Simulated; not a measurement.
# Si with a defect (Sc on a Si site): a single-point run

The task is a single point on Si with a defect (Sc on a Si site) that gives the gradients at the nuclei.

The COD entry's cell or inner coordinates are ideal or old and differ from later refinements, so a difference from it is no clean test against experiment.

Program: an electronic-structure code. Level of theory: Kohn-Sham DFT, with the functional, basis and potentials that each input names. These are calculated values, not measurements.

2 further runs of the same task are left out: 2 that didn't finish.

### 1 The starting structure

It takes space group F-43m (No. 216, cubic). The conventional cell has a = 16.281 Å, b = 16.281 Å, c = 16.281 Å, α = 90.00°, β = 90.00°, γ = 90.00°. Sc (site symmetry -43m) has 4 Si at 2.35 Å as nearest neighbours. Around Si (site symmetry m) lie 4 Si at 2.35 Å. Si (site symmetry 3m) has 4 Si at 2.35 Å as nearest neighbours. Si (site symmetry 2mm) is surrounded by 4 Si at 2.35 Å. Around Si (site symmetry 3m) lie 1 Sc at 2.35 Å and 3 Si at 2.35 Å. Only part of the 10 independent sites is listed.

The input asks for a charge of -1 e on the cell.

As a file:

```
Sc Si
1.0
     0.00000    8.14068    8.14068
     8.14068    0.00000    8.14068
     8.14068    8.14068    0.00000
Sc Si
1 53
Direct
  0.25000 0.25000 0.25000
  0.25000 0.25000 0.58333
  0.25000 0.25000 0.91667
  0.25000 0.58333 0.25000
  0.25000 0.58333 0.58333
  0.25000 0.58333 0.91667
  0.25000 0.91667 0.25000
  0.25000 0.91667 0.58333
  0.25000 0.91667 0.91667
  0.58333 0.25000 0.25000
  0.58333 0.25000 0.58333
  0.58333 0.25000 0.91667
  0.58333 0.58333 0.25000
  0.58333 0.58333 0.58333
  0.58333 0.58333 0.91667
  0.58333 0.91667 0.25000
  0.58333 0.91667 0.58333
  0.58333 0.91667 0.91667
  0.91667 0.25000 0.25000
  0.91667 0.25000 0.58333
  0.91667 0.25000 0.91667
  0.91667 0.58333 0.25000
  0.91667 0.58333 0.58333
  0.91667 0.58333 0.91667
  0.91667 0.91667 0.25000
  0.91667 0.91667 0.58333
  0.91667 0.91667 0.91667
  0.16667 0.16667 0.16667
  0.16667 0.16667 0.50000
  0.16667 0.16667 0.83333
  0.16667 0.50000 0.16667
  0.16667 0.50000 0.50000
  0.16667 0.50000 0.83333
  0.16667 0.83333 0.16667
  0.16667 0.83333 0.50000
  0.16667 0.83333 0.83333
  0.50000 0.16667 0.16667
  0.50000 0.16667 0.50000
  0.50000 0.16667 0.83333
  0.50000 0.50000 0.16667
  0.50000 0.50000 0.50000
  0.50000 0.50000 0.83333
  0.50000 0.83333 0.16667
  0.50000 0.83333 0.50000
  0.50000 0.83333 0.83333
  0.83333 0.16667 0.16667
  0.83333 0.16667 0.50000
  0.83333 0.16667 0.83333
  0.83333 0.50000 0.16667
  0.83333 0.50000 0.50000
  0.83333 0.50000 0.83333
  0.83333 0.83333 0.16667
  0.83333 0.83333 0.50000
  0.83333 0.83333 0.83333
```

### 2 The run

File input.yaml:

```yaml
crystal:
  lattice:
    - [0.0, 8.14068, 8.14068]
    - [8.14068, 0.0, 8.14068]
    - [8.14068, 8.14068, 0.0]
  atoms:
    - { symbol: Sc, position: [0.25, 0.25, 0.25] }
    - { symbol: Si, position: [0.25, 0.25, 0.5833333333] }
    - { symbol: Si, position: [0.25, 0.25, 0.9166666667] }
    - { symbol: Si, position: [0.25, 0.5833333333, 0.25] }
    - { symbol: Si, position: [0.25, 0.5833333333, 0.5833333333] }
    - { symbol: Si, position: [0.25, 0.5833333333, 0.9166666667] }
    - { symbol: Si, position: [0.25, 0.9166666667, 0.25] }
    - { symbol: Si, position: [0.25, 0.9166666667, 0.5833333333] }
    - { symbol: Si, position: [0.25, 0.9166666667, 0.9166666667] }
    - { symbol: Si, position: [0.5833333333, 0.25, 0.25] }
    - { symbol: Si, position: [0.5833333333, 0.25, 0.5833333333] }
    - { symbol: Si, position: [0.5833333333, 0.25, 0.9166666667] }
    - { symbol: Si, position: [0.5833333333, 0.5833333333, 0.25] }
    - { symbol: Si, position: [0.5833333333, 0.5833333333, 0.5833333333] }
    - { symbol: Si, position: [0.5833333333, 0.5833333333, 0.9166666667] }
    - { symbol: Si, position: [0.5833333333, 0.9166666667, 0.25] }
    - { symbol: Si, position: [0.5833333333, 0.9166666667, 0.5833333333] }
    - { symbol: Si, position: [0.5833333333, 0.9166666667, 0.9166666667] }
    - { symbol: Si, position: [0.9166666667, 0.25, 0.25] }
    - { symbol: Si, position: [0.9166666667, 0.25, 0.5833333333] }
    - { symbol: Si, position: [0.9166666667, 0.25, 0.9166666667] }
    - { symbol: Si, position: [0.9166666667, 0.5833333333, 0.25] }
    - { symbol: Si, position: [0.9166666667, 0.5833333333, 0.5833333333] }
    - { symbol: Si, position: [0.9166666667, 0.5833333333, 0.9166666667] }
    - { symbol: Si, position: [0.9166666667, 0.9166666667, 0.25] }
    - { symbol: Si, position: [0.9166666667, 0.9166666667, 0.5833333333] }
    - { symbol: Si, position: [0.9166666667, 0.9166666667, 0.9166666667] }
    - { symbol: Si, position: [0.1666666667, 0.1666666667, 0.1666666667] }
    - { symbol: Si, position: [0.1666666667, 0.1666666667, 0.5] }
    - { symbol: Si, position: [0.1666666667, 0.1666666667, 0.8333333333] }
    - { symbol: Si, position: [0.1666666667, 0.5, 0.1666666667] }
    - { symbol: Si, position: [0.1666666667, 0.5, 0.5] }
    - { symbol: Si, position: [0.1666666667, 0.5, 0.8333333333] }
    - { symbol: Si, position: [0.1666666667, 0.8333333333, 0.1666666667] }
    - { symbol: Si, position: [0.1666666667, 0.8333333333, 0.5] }
    - { symbol: Si, position: [0.1666666667, 0.8333333333, 0.8333333333] }
    - { symbol: Si, position: [0.5, 0.1666666667, 0.1666666667] }
    - { symbol: Si, position: [0.5, 0.1666666667, 0.5] }
    - { symbol: Si, position: [0.5, 0.1666666667, 0.8333333333] }
    - { symbol: Si, position: [0.5, 0.5, 0.1666666667] }
    - { symbol: Si, position: [0.5, 0.5, 0.5] }
    - { symbol: Si, position: [0.5, 0.5, 0.8333333333] }
    - { symbol: Si, position: [0.5, 0.8333333333, 0.1666666667] }
    - { symbol: Si, position: [0.5, 0.8333333333, 0.5] }
    - { symbol: Si, position: [0.5, 0.8333333333, 0.8333333333] }
    - { symbol: Si, position: [0.8333333333, 0.1666666667, 0.1666666667] }
    - { symbol: Si, position: [0.8333333333, 0.1666666667, 0.5] }
    - { symbol: Si, position: [0.8333333333, 0.1666666667, 0.8333333333] }
    - { symbol: Si, position: [0.8333333333, 0.5, 0.1666666667] }
    - { symbol: Si, position: [0.8333333333, 0.5, 0.5] }
    - { symbol: Si, position: [0.8333333333, 0.5, 0.8333333333] }
    - { symbol: Si, position: [0.8333333333, 0.8333333333, 0.1666666667] }
    - { symbol: Si, position: [0.8333333333, 0.8333333333, 0.5] }
    - { symbol: Si, position: [0.8333333333, 0.8333333333, 0.8333333333] }
total_charge: -1
kpoints:
  mp_grid: { grid: [2, 2, 2] }
scf:
  occupations: { method: fermi_dirac, width: 0.01 }
  max_iter: 100
hamiltonian:
  xc: scan0x
  pseudopotentials: { kind: paw }
output:
  forces: true
  stress: true
  populations: true
  efg: { quadrupole_moments_barn: { Sc: -0.22 }, contact_densities: true }
```

The run is started by

```console
> dft run input.yaml --threads 1 --pin off --max-ram 3072MiB --backend cpu --events-out ev --progress --plain --runs-dir out
```

What it wrote:

```text
Error: YAML parse error: error: line 68 column 7: hamiltonian.xc: unknown variant `scan0x`, expected one of `lda`, `lda-pw`, `pw92`, `pbe`, `pbesol`, `rpbe`, `revpbe`, `blyp`, `pbe0`, `revpbe0`, `b3lyp`, `b3lyp5`, `hse06`, `wpbeh`, `hiss`, `lc_wpbe`, `cam_b3lyp`, `hf`, `r2scan`, `r2scanh`, `r2scan0`, `r2scan50`
  --> <input>:68:7
   |
66 |   max_iter: 100
67 | hamiltonian:
68 |   xc: scan0x
   |       ^ hamiltonian.xc: unknown variant `scan0x`, expected one of `lda`, `lda-pw`, `pw92`, `pbe`, `pbesol`, `rpbe`, `revpbe`, `blyp`, `pbe0`, `revpbe0`, `b3lyp`, `b3lyp5`, `hse06`, `wpbeh`, `hiss`, `lc_wpbe`, `cam_b3lyp`, `hf`, `r2scan`, `r2scanh`, `r2scan0`, `r2scan50`
69 |   pseudopotentials: { kind: paw }
70 | output:
   |
```

It took 0.02 s on 1 thread of Arm Neoverse V1, shared host; peak memory 0.022 GiB.

### 3 Diagnosis

The run ended at the input check. Its message: «line 68 column 7: hamiltonian.xc: unknown variant `scan0x`, expected one of `lda`, `lda-pw`, `pw92`, `pbe`, `pbesol`, `rpbe`, `revpbe`, `blyp`, ...»

In the input, hamiltonian.xc is scan0x. No functional of that name is defined in this program.

The cure: set hamiltonian.xc to pbe. Any name on the list would pass the check; a listed functional of a like name need not be the same functional.

### 4 Again, with the input mended

Besides the cure, the input differs in scf.max_iter, output requests.

input.yaml, as its differences from that of step 2:

```diff
@@ -65,5 +65,4 @@
   occupations: { method: fermi_dirac, width: 0.01 }
-  max_iter: 100
 hamiltonian:
-  xc: scan0x
+  xc: pbe
   pseudopotentials: { kind: paw }
@@ -74 +73,5 @@
   efg: { quadrupole_moments_barn: { Sc: -0.22 }, contact_densities: true }
+  write_density: true
+  write_potential: true
+  elf: true
+  volumetric_format: npy
```

The run is started by

```console
> dft run input.yaml --threads 1 --pin off --max-ram 3072MiB --backend cpu --events-out ev --progress --plain --runs-dir out
```

From the output:

```text
[...]
Basis set: ecut = 420 eV, 21187 PW (Γ), exchange–correlation on 160×160×160 points (8 copies of the dense FFT grid, shifted against one another)
[...]
k-points: 3 of 8
[...]
SCF iter   1: F=—  HF=-35822.999090 eV  |F-HF|=—  |Δ(HF+E_count)|=         —  Δρ=3.92e-3  dr2=5.73e-1  ethr=1.77e-3  ⟨swp⟩=6.0  Hψ=2286  notcnv=0  defer=64
preconditioner: auto → Resta (q_TF=auto, 2.099 Å⁻¹)  ε∞=5.6  [insulator: Δε(μ)=0.527 eV  Ē_g=7.760 eV  σ=0.010 eV  W_gap=1.00  n_scr=168 (ndim 8)  ℏωp=16.6 eV  f_vac=0.000  D(μ)=0.00/eV (n_scr^D=0)  ε∞_Penn≈5.6]
SCF iter   2: F=—  HF=-35822.929478 eV  |F-HF|=—  |Δ(HF+E_count)|=   6.96e-2  Δρ=1.66e-3  dr2=1.07e-1  ethr=2.56e-4  ⟨swp⟩=2.3  Hψ=605  notcnv=0  defer=121
[...]
SCF iter   6: F=—  HF=-35822.916558 eV  |F-HF|=—  |Δ(HF+E_count)|=   3.21e-4  Δρ=3.96e-6  dr2=2.75e-7  ethr=1.89e-9  ⟨swp⟩=2.0  Hψ=785  notcnv=0  defer=144
SCF iter   7: F=-35822.916558 eV  HF=-35822.916558 eV  |F-HF|=2.95e-9  |Δ(HF+E_count)|=   2.14e-7  Δρ=8.50e-7  dr2=1.59e-8  ethr=4.46e-11  ⟨swp⟩=20.3  Hψ=4280  notcnv=0
[...]
SCF converged after 7 iterations
Free energy (F): -35822.916558 eV
[...]
E sigma→0 (E₀):  -35822.916558 eV
Fermi energy:    6.623870 eV
[...]
  P = ⅓ Tr σ = 3.4892 GPa (34.892 kbar)
[...]
```

Run time: 74 s. Hardware: 1 thread of Arm Neoverse V1, shared host; peak memory 1.7 GiB.

Site by site (atoms counted from 1):

```
site              atoms  distance from the defect (Å)  V_zz (10²¹ V/m²)     η  C_Q (MHz)
  Sc                  1                          0.00              0.00     –   0 (⁴⁵Sc)
Si28     28, 29, 31, 37                          2.35             -5.72  0.00          –
 Si2      2, 3, 4, 6, …                          3.84             -0.25  0.67          –
Si32  32, 33, 35, 38, …                          4.50              0.16  0.09          –
Si15  15, 17, 18, 23, …                          5.43             0.076  0.98          –
Si30  30, 34, 36, 46, …                          5.91             -0.38  0.00          –
 Si5      5, 11, 13, 14                          6.65              0.13  0.00          –
 Si9      9, 21, 25, 27                          6.65              0.15  0.00          –
Si45     45, 51, 53, 54                          7.05            -0.066  0.00          –
Si41                 41                          7.05              0.00     –          –
```

C_Q = eQV_zz/h, which is 24.18 MHz for Q = 1 b and V_zz = 10²¹ V/m²; η = (V_xx − V_yy)/V_zz. Quadrupole moments are those of Pyykkö's year-2017 table. A dash under C_Q marks elements without a common quadrupolar isotope.

### 5 Summary of results

| quantity | value |
| --- | --- |
| first try | refused |
| cause | unknown functional or method |
| second try | converged, 7 SCF cycles |
| energy (zero set by the potentials) | -35822.9166 eV |
| pressure | 3.49 GPa |
| gap on the mesh | 0.62 eV |
| largest force | 2.981 eV/Å |
| largest V_zz in size | 5.72 × 10²¹ V/m² at Si28 |

**Reading.** The mended input goes through in 7 SCF cycles. The largest force in the second run is 2.981 eV/Å, so the atoms are not at their relaxed places.

The gaps are Kohn-Sham values of a semilocal functional, not quasiparticle or optical gaps. Such gaps usually fall short of the measured ones.
